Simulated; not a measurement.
**BaBr₂, a database entry at a rescaled volume**

```
CELL_PARAMETERS angstrom
8.34873 0.00000 0.00000
0.00000 5.00373 0.00000
0.00000 0.00000 10.01412
ATOMIC_POSITIONS crystal
Ba 0.24910 0.25000 0.11790
Ba 0.25090 0.75000 0.61790
Ba 0.74910 0.25000 0.38210
Ba 0.75090 0.75000 0.88210
Br 0.14310 0.25000 0.42990
Br 0.35690 0.75000 0.92990
Br 0.64310 0.25000 0.07010
Br 0.85690 0.75000 0.57010
Br 0.02870 0.25000 0.82930
Br 0.47130 0.75000 0.32930
Br 0.52870 0.25000 0.67070
Br 0.97130 0.75000 0.17070
```

Level: PBE, no spin polarisation; 420 eV; 3×5×3 Γ-centred mesh; fermi-dirac occupations (width 0.018 eV); the program, fixed geometry.

- Forces: The largest is on Br9 (and as large on other atoms): 0.07 eV/Å, components (-0.03, 0.00, 0.06). It makes 58° with the line to a nearest neighbour, Ba1 at 3.43 Å.
- Electronic structure: The gap is 4.29 eV, direct at the points sampled.
- Formation energy: -2.24 eV an atom against the elements' usual phases (free molecules for gases, crystals otherwise, with no correction for O₂ or N₂), so it is bound against them; other compounds may still compete. Relaxing would lower it.
- Stress: The pressure is 0.2 GPa (compression positive), so with the atoms held at these fractions the cell is close to zero pressure.

Origin: a database entry at a rescaled volume.

Time and hardware: the run behind this (12 atoms in its input) took 2.1 min (wall time) on one thread (processor not recorded). The program was a development build.
